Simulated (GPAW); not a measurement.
# CaZn (P-6m2) in GPAW: notebook

Aim: see how the results for CaZn move with the level of theory and the settings. Levels: RPBE, PBE, r2SCAN+D3(BJ). Tasks: single point, electrostatic potential.

Program: GPAW 26.7.0. These are calculated values, not measurements. Logs are shortened: lines on timing, memory, paths and dates and some standing lists are left out, and cuts for length are marked. The log counts tension as positive stress, the text compression.

## 1. The structure

It takes space group P-6m2 (No. 187, hexagonal). Conventional cell: a = 3.918 Å, b = 3.918 Å, c = 4.331 Å, α = 90.00°, β = 90.00°, γ = 120.00°. Zn (site symmetry -6m2) has 6 Ca at 3.13 Å as nearest neighbours. Around Ca (site symmetry -6m2) lie 6 Zn at 3.13 Å.

The cell comes from a database or a generator and needn't be the stable form of this composition.

## 2. Single point, RPBE

The input, run.py:

```python
from ase.dft.bandgap import bandgap
from ase.io import read, write
from ase.units import GPa
from gpaw import GPAW, PW

atoms = read('POSCAR')

calc = GPAW(mode=PW(600),
            xc='RPBE',
            kpts={'size': (8, 8, 6), 'gamma': True},
            occupations={'name': 'methfessel-paxton', 'order': 0, 'width': 0.02},
            nbands=20,
            convergence={'density': 1e-05, 'energy': 1e-05},
            maxiter=150,
            txt='gpaw.txt')
atoms.calc = calc
energy = atoms.get_potential_energy()
forces = atoms.get_forces()
stress = atoms.get_stress()
calc.write('gs.gpw')
write('result.traj', atoms)
print(f'Energy: {energy:.6f} eV')
print('Forces (eV/A):')
print(forces.round(4))
print('Stress (GPa):', (stress / GPa).round(3))
print('Fermi level:', round(calc.get_fermi_level(), 4), 'eV')
print(f'Gap: {bandgap(calc)[0]:.4f} eV, direct: {bandgap(calc, direct=True)[0]:.4f} eV')
```

The input, POSCAR:

```
CaZn
1.0
    3.9181702110      0.0000000000      0.0000000000
   -1.9590851055      3.3932349391      0.0000000000
    0.0000000000      0.0000000000      4.3306280000
Zn Ca
1 1
Direct
    0.6666666667      0.3333333333      0.5000000000
    0.0000000000      0.0000000000      0.0000000000
```

Potentials or basis: the program's PAW data sets (release 1.2.1) made for this functional, pw.

Launch:

```sh
> OMP_NUM_THREADS=1 python run.py
```

gpaw.txt:

```text
__  _  _
 | _ |_)|_||  |
 |__||  | ||/\| - 26.7.0

Input parameters:
  mode=PW(ecut=600.0),
  convergence={'density': 1e-05, 'energy': 1e-05},
  kpts=MonkhorstPack(size=(8, 8, 6), gamma=True),
  maxiter=150,
  nbands=20,
  occupations=Occupations(name='methfessel-paxton', order=0, width=0.02),
  xc=XC(name='RPBE')

Diagonalizing LCAO Hamiltonian
Converting LCAO to pw mode

             Zn

       Ca

Atoms  # Å, Bohr magnetons
|   | symbol |        x |        y |        z |    initial magnetic moments |
|---|--------|----------|----------|----------|-----------------------------|
| 0 |     Zn | 1.959085 | 1.131078 | 2.165314 | ( 0.0000,  0.0000,  0.0000) |
| 1 |     Ca | 0.000000 | 0.000000 | 0.000000 | ( 0.0000,  0.0000,  0.0000) |

Unit cell  # Å
| periodic |         x |        y |        z |  lengths |     angles |
|----------|-----------|----------|----------|----------|------------|
|      yes |  3.918170 | 0.000000 | 0.000000 | 3.918170 |  90.000000 |
|      yes | -1.959085 | 3.393235 | 0.000000 | 3.918170 |  90.000000 |
|      yes |  0.000000 | 0.000000 | 4.330628 | 4.330628 | 120.000000 |

Number of symmetries: 12
Symmetry operations  # r_c * U_cc + t_c -> r_c
|    | kind |            matrix            |
|----|------|------------------------------|
|  0 |  σ   |  1, 1, 0,  0,-1, 0,  0, 0, 1 |
|  1 |  C2  |  1, 1, 0,  0,-1, 0,  0, 0,-1 |
|  2 |  E   |  1, 0, 0,  0, 1, 0,  0, 0, 1 |
|  3 |  σ   |  1, 0, 0,  0, 1, 0,  0, 0,-1 |
|  4 |  C3  |  0, 1, 0, -1,-1, 0,  0, 0, 1 |
|  5 |  S3  |  0, 1, 0, -1,-1, 0,  0, 0,-1 |
|  6 |  σ   |  0,-1, 0, -1, 0, 0,  0, 0, 1 |
|  7 |  C2  |  0,-1, 0, -1, 0, 0,  0, 0,-1 |
|  8 |  σ   | -1, 0, 0,  1, 1, 0,  0, 0, 1 |
|  9 |  C2  | -1, 0, 0,  1, 1, 0,  0, 0,-1 |
| 10 |  C3  | -1,-1, 0,  1, 0, 0,  0, 0, 1 |
| 11 |  S3  | -1,-1, 0,  1, 0, 0,  0, 0,-1 |

BZ-sampling:
  Number of BZ points: 384
  Number of IBZ points: 40

  Monkhorst-Pack size: [8, 8, 6]
  Monkhorst-Pack shift: [0.0625, 0.0625, 0.08333333333333333]

K-points  # in reciprocal-cell coordinates
|     |                                coordinates |     weight |
|-----|--------------------------------------------|------------|
|   0 | (  0.00000000,   0.00000000,   0.00000000) | 0.00260417 |
|   1 | (  0.00000000,   0.00000000,   0.16666667) | 0.00520833 |
|   2 | (  0.00000000,   0.00000000,   0.33333333) | 0.00520833 |
|   3 | (  0.00000000,   0.00000000,   0.50000000) | 0.00260417 |
|   4 | (  0.12500000,   0.00000000,   0.00000000) | 0.01562500 |
|   5 | (  0.12500000,   0.00000000,   0.16666667) | 0.03125000 |
|   6 | (  0.12500000,   0.00000000,   0.33333333) | 0.03125000 |
|   7 | (  0.12500000,   0.00000000,   0.50000000) | 0.01562500 |
|   8 | (  0.25000000,  -0.12500000,   0.00000000) | 0.01562500 |
|   9 | (  0.25000000,  -0.12500000,   0.16666667) | 0.03125000 |
| ... |                                            |            |
|  39 | (  0.50000000,   0.50000000,   0.50000000) | 0.00781250 |

Plane wave coefficients: 1940
Cutoff: 600.0 eV

Spin-components: 1 (collinear spins)
Bands:           20
Projectors:      11
Spin-degeneracy: 2
Datatype:        complex128

Parallelization:
  kpt:    1
  domain: 1
  band:   1

Density:
  Valence electrons: 22.0
  Components: 1
  Grid points: [24 24 25]
  Charge: 0.0  # |e|

Potential:
  Grid points: [24 24 25]

species:
  Zn:
    name:    Zinc
    Z:       30.0
    valence: 12
    core:    18
    charge:  0.0  # [|e|]
    compensation charges:
      type: gauss
      rc: 0.37  # [Å]
      lmax: 2
    cutoffs:
      filter: 2.14  # [Å]
      core: 2.28  # [Å]
    projectors
    | kind |    occ | energy [eV] | rcut [Å] |
    |------|--------|-------------|----------|
    |   4s |  2.000 |      -5.882 |    1.286 |
    |   4p |  0.000 |      -1.115 |    1.270 |
    |   3d | 10.000 |     -10.078 |    1.180 |
    |    s |        |      21.329 |    1.286 |
    |    p |        |      26.096 |    1.270 |
    |    d |        |      17.133 |    1.180 |

    Using partial waves for Zn as LCAO basis

  Ca:
    name:    Calcium
    Z:       20.0
    valence: 10
    core:    10
    charge:  0.0  # [|e|]
    compensation charges:
      type: gauss
      rc: 0.37  # [Å]
      lmax: 2
    cutoffs:
      filter: 2.10  # [Å]
      core: 1.17  # [Å]
    projectors
    | kind |    occ | energy [eV] | rcut [Å] |
    |------|--------|-------------|----------|
    |   3s |  2.000 |     -47.195 |    1.175 |
    |   4s |  2.000 |      -3.734 |    1.175 |
    |   3p |  6.000 |     -28.058 |    1.154 |
    |    p |        |      -0.847 |    1.154 |
    |    d |        |       0.000 |    0.937 |

    Using partial waves for Ca as LCAO basis

Reference energy: -67382.523638  # eV

eigensolver:
  PPCG
  Converge bands: occupied
  niter=2

density mixing:
  MSR1-Mixer
  Pratt-step length: 0.05
  Maximum mixing coefficient: 0.75
  Old densities: 10
  SVD Regularization: 0.005
  Good broyden scale: 1.0
  Trust region scale: 1.0
  Backstep threshold: 4.0
  History deletion threshold: 6.0
  Fourier metric: weight=20.0, sigma=0.015

occupation numbers:
  Methfessel-Paxton:
    width: 0.0200  # eV
    order: 0

poisson solver:
  ecut: 4800.0  # eV

xc functional:
  name: RPBE with 2 nearest neighbor stencil

convergence criteria:
[... 6 lines left out ...]
|iter     | |      energy | eigst |  dens |
|---------|-|-------------|-------|-------|
|iter:   1| |   -2.723693 | +0.11 |       |
|iter:   2| |   -2.801847 | -1.48 | -1.51 |
|iter:   3| |   -2.751147 | -1.54 | -1.57 |
|iter:   4| |   -2.744212 | -3.15 | -1.82 |
|iter:   5| |   -2.738909 | -3.10 | -1.94 |
|iter:   6| |   -2.739067 | -4.01 | -2.51 |
|iter:   7| |   -2.739090c| -5.01 | -2.94 |
|iter:   8| |   -2.739091c| -6.59 | -3.73 |
|iter:   9| |   -2.739090c| -6.92 | -4.18 |
|iter:  10| |   -2.739090c| -7.68c| -5.11c|

Converged in 10 steps
Energy contributions relative to reference atoms: (reference = -67382.523638)

Energy contributions:
  Kinetic:          -0.887985
  Coulomb:           4.335332
  Zero:             -0.523921
  External:          0.000000
  Xc:               -5.662001
  Entropy:          -0.001029
  Spinorbit:         0.000000
  ----------------------------
  Free energy:      -2.739604
  Extrapolated:     -2.739090

dipole moment: (-5.270031, -11.904204, -14.306985)  # |e|*Ang

Fermi level: 3.972
Eigenvalues  # (at kpt = [0.000, 0.000, 0.000])
| band index |      eig [eV] | occ [0-2] |
|------------|---------------|-----------|
|          0 |       -37.672 |     2.000 |
|        ... |               |           |
|          2 |       -18.593 |     2.000 |
|          3 |       -18.593 |     2.000 |
|          4 |        -3.149 |     2.000 |
|          5 |        -3.072 |     2.000 |
|          6 |        -3.072 |     2.000 |
|          7 |        -3.065 |     2.000 |
|          8 |        -3.065 |     2.000 |
|          9 |        -2.068 |     2.000 |
|         10 |         4.871 |     0.000 |
|         11 |         6.019 |     0.000 |
|         12 |         6.253 |     0.000 |
|         13 |         6.253 |     0.000 |
|         14 |         7.892 |     0.000 |
|         15 |         7.892 |     0.000 |
|         16 |        10.606 |     0.000 |
|         17 |        11.119 |     0.000 |
|        ... |               |           |
|         19 |        11.961 |     0.000 |

No gap
No difference between direct/indirect transitions

Forces  # eV/Ang
|        x |        y |       z |
|----------|----------|---------|
| -0.00000 | -0.00000 | 0.00000 |  # Zn   0
|  0.00000 | -0.00000 | 0.00000 |  # Ca   1

Stress tensor  # eV/Ang^3
|         x |         y |         z |
|-----------|-----------|-----------|
| -0.009881 | -0.000000 |  0.000000 |
| -0.000000 | -0.009881 |  0.000000 |
|  0.000000 |  0.000000 | -0.003578 |

# Writing to gs.gpw (mode='')
```

It took 22 s on 1 thread of Arm Neoverse V2, shared host; peak memory 0.18 GiB.

What came out:

```
Free energy            : -2.7396 eV
Pressure               : 1.2 GPa
Band gap on the k mesh : none (metal or under the smearing width)
```

Levels at points of the mesh, in eV from the Fermi level:
| k point | band 7 | band 8 | band 9 | band 10 | band 11 | band 12 | band 13 | band 14 | band 15 | band 16 |
| --- | --- | --- | --- | --- | --- | --- | --- | --- | --- | --- |
| (0.00, 0.00, 0.00) | -7.04 | -7.04 | -7.04 | -6.04 | 0.90 | 2.05 | 2.28 | 2.28 | 3.92 | 3.92 |
| (0.00, 0.00, 0.50) | -7.05 | -7.05 | -7.05 | -4.61 | -2.81 | 2.85 | 2.85 | 3.14 | 3.14 | 3.60 |
| (0.50, 0.50, 0.00) | -7.05 | -7.05 | -6.97 | -3.54 | -1.82 | 1.32 | 1.45 | 3.56 | 3.65 | 4.53 |
| (0.50, 0.50, 0.50) | -7.05 | -6.99 | -6.97 | -2.98 | -0.55 | -0.54 | 1.15 | 1.92 | 4.08 | 4.50 |

## 3. Single point, RPBE

Changes to run.py since step 2:

```diff
@@ -10,3 +10,3 @@
             kpts={'size': (8, 8, 6), 'gamma': True},
-            occupations={'name': 'methfessel-paxton', 'order': 0, 'width': 0.02},
+            occupations={'name': 'methfessel-paxton', 'order': 0, 'width': 0.05},
             nbands=20,
```

POSCAR is that of step 2.

Potentials or basis: the program's PAW data sets (release 1.2.1) made for this functional, pw.

Launch:

```sh
> OMP_NUM_THREADS=1 python run.py
```

Wall time 23 s (1 thread of Arm Neoverse V2, shared host); peak memory 0.18 GiB.

The run converged. Its results:

* Free energy: -2.7418 eV
* Pressure: 1.3 GPa
* Band gap on the k mesh: none (metal or under the smearing width)

Stress tensor (GPa, compression positive):
```
1.51 0.00 0.00
0.00 1.51 0.00
0.00 0.00 0.80
```

Levels at points of the mesh, in eV from the Fermi level:
```
           k point  band 7  band 8  band 9  band 10  band 11  band 12  band 13  band 14  band 15  band 16
(0.00, 0.00, 0.00)   -7.05   -7.04   -7.04    -6.04     0.90     2.05     2.28     2.28     3.92     3.92
(0.00, 0.00, 0.50)   -7.06   -7.05   -7.05    -4.62    -2.81     2.85     2.85     3.14     3.14     3.60
(0.50, 0.50, 0.00)   -7.06   -7.06   -6.97    -3.54    -1.82     1.32     1.45     3.56     3.65     4.53
(0.50, 0.50, 0.50)   -7.05   -7.00   -6.97    -2.99    -0.55    -0.54     1.15     1.92     4.07     4.50
```

## 4. Single point, PBE

Changes to run.py since step 3:

```diff
@@ -1,3 +1,4 @@
+from ase import Atoms
 from ase.dft.bandgap import bandgap
-from ase.io import read, write
+from ase.io import write
 from ase.units import GPa
@@ -5,6 +6,12 @@
 
-atoms = read('POSCAR')
+atoms = Atoms(['Zn', 'Ca'],
+              cell=[[3.918170211, 0.0, 0.0],
+                    [-1.9590851055, 3.3932349391, 0.0],
+                    [0.0, 0.0, 4.330628]],
+              scaled_positions=[[0.6666666667, 0.3333333333, 0.5],
+                                [0.0, 0.0, 0.0]],
+              pbc=True)
 
 calc = GPAW(mode=PW(600),
-            xc='RPBE',
+            xc='PBE',
             kpts={'size': (8, 8, 6), 'gamma': True},
```

Potentials or basis: GPAW PAW data sets (gpaw-data 1.2.1), pw.

Launch:

```sh
> OMP_NUM_THREADS=1 python run.py
```

Run time: 22 s. Hardware: 1 thread of Arm Neoverse V2, shared host; peak memory 0.18 GiB.

Results (log left out):

| Property | Result |
| --- | --- |
| Free energy | -3.2906 eV |
| Pressure | -0.2 GPa |
| Band gap on the k mesh | none (metal or under the smearing width) |

Stress tensor (GPa, compression positive):
```
 0.20  0.00  0.00
 0.00  0.20  0.00
 0.00  0.00 -0.97
```

Levels at points of the mesh, in eV from the Fermi level:
```tsv
k point	band 9	band 10	band 11	band 12	band 13	band 14
(0.00, 0.00, 0.00)	-7.02	-6.05	0.88	2.05	2.25	2.25
(0.00, 0.00, 0.50)	-7.03	-4.62	-2.82	2.82	2.82	3.11
(0.50, 0.50, 0.00)	-6.95	-3.56	-1.82	1.30	1.43	3.54
(0.50, 0.50, 0.50)	-6.95	-3.02	-0.54	-0.54	1.15	1.89
```

## 5. Electrostatic potential, r2SCAN+D3(BJ)

The input, run.py:

```python
from ase.calculators.mixing import SumCalculator
from ase.dft.bandgap import bandgap
from ase.io import read, write
from ase.units import Bohr, GPa
from dftd3.ase import DFTD3
from gpaw import GPAW, PW
from gpaw.elf import elf_from_dft_calculation

atoms = read('CaZn.xyz')

calc = GPAW(mode=PW(600),
            xc='MGGA_X_R2SCAN+MGGA_C_R2SCAN',
            kpts={'size': (8, 8, 6), 'gamma': True},
            occupations={'name': 'methfessel-paxton', 'width': 0.2, 'order': 1},
            nbands=20,
            convergence={'density': 1e-05, 'energy': 1e-05},
            maxiter=150,
            txt='gpaw.txt')
atoms.calc = SumCalculator([calc, DFTD3(method='r2scan', damping='d3bj')])
energy = atoms.get_potential_energy()
forces = atoms.get_forces()
stress = atoms.get_stress()
calc.write('gs.gpw')
write('result.traj', atoms)
print(f'Energy: {energy:.6f} eV')
print('Forces (eV/A):')
print(forces.round(4))
print('Stress (GPa):', (stress / GPa).round(3))
print('Fermi level:', round(calc.get_fermi_level(), 4), 'eV')
print(f'Gap: {bandgap(calc)[0]:.4f} eV, direct: {bandgap(calc, direct=True)[0]:.4f} eV')

# fields on the real-space grid
write('density.cube', atoms, data=calc.get_pseudo_density() * Bohr**3)
write('potential.cube', atoms, data=calc.get_electrostatic_potential())
write('elf.cube', atoms, data=elf_from_dft_calculation(calc).data)
```

The input, CaZn.xyz:

```xyz
2
Lattice="3.9181702110 0.0000000000 0.0000000000 -1.9590851055 3.3932349391 0.0000000000 0.0000000000 0.0000000000 4.3306280000" Properties=species:S:1:pos:R:3 pbc="T T T"
Zn     1.9590851057      1.1310783129      2.1653140000
Ca     0.0000000000      0.0000000000      0.0000000000
```

Launch:

```sh
> OMP_NUM_THREADS=1 python run.py
```

It took 96 s on 1 thread of Arm Neoverse V2, shared host; peak memory 0.3 GiB.

It converged, with:

```yaml
Free_energy: -14.9566 eV
Pressure: -1.5 GPa
Band_gap_on_the_k_mesh: none (metal or under the smearing width)
Dispersion_energy_per_atom: -0.127 eV
```

Stress tensor (GPa, compression positive):
```
-0.94  0.00  0.00
 0.00 -0.94  0.00
 0.00  0.00 -2.56
```

Levels at points of the mesh, in eV from the Fermi level:
```
           k point  band 8  band 9  band 10  band 11  band 12  band 13  band 14  band 15
(0.00, 0.00, 0.00)   -7.27   -7.27    -6.41     1.12     2.10     2.52     2.52     4.30
(0.00, 0.00, 0.50)   -7.29   -7.29    -4.95    -2.90     3.17     3.17     3.45     3.45
(0.50, 0.50, 0.00)   -7.29   -7.21    -3.77    -1.91     1.45     1.70     3.72     4.01
(0.50, 0.50, 0.50)   -7.23   -7.21    -3.17    -0.64    -0.61     1.41     2.10     4.48
```

Caveat: this smearing can pin the Fermi level at a band edge; the PAW data sets were made with another functional, which shifts forces and pressure a little; pairwise dispersion overbinds metals, which lowers pressure and volume.

## 6. Overview

| task | level | potentials or basis | smearing | smearing order | gap on the mesh (eV) | pressure (GPa) |
| --- | --- | --- | --- | --- | --- | --- |
| single point | RPBE | the program's PAW data sets (release 1.2.1) made for this functional, pw | gaussian 0.02 eV | - | none | 1.2 |
| single point | RPBE | the program's PAW data sets (release 1.2.1) made for this functional, pw | gaussian 0.05 eV | - | none | 1.3 |
| single point | PBE | GPAW PAW data sets (gpaw-data 1.2.1), pw | gaussian 0.05 eV | - | none | -0.2 |
| electrostatic potential | r2SCAN+D3(BJ) | GPAW PAW data sets (gpaw-data 1.2.1), pw | methfessel-paxton 0.2 eV | 1 | none | -1.5 |

Alike in all rows: no spin polarisation; cell as given; k mesh 8 × 8 × 6; cutoff (eV) 600.

Caveats: this smearing can pin the Fermi level at a band edge (some runs); the PAW data sets were made with another functional, which shifts forces and pressure a little (some runs); pairwise dispersion overbinds metals, which lowers pressure and volume (some runs).

Total energies depend on the potentials used, so only differences within one code and one set of settings carry meaning.
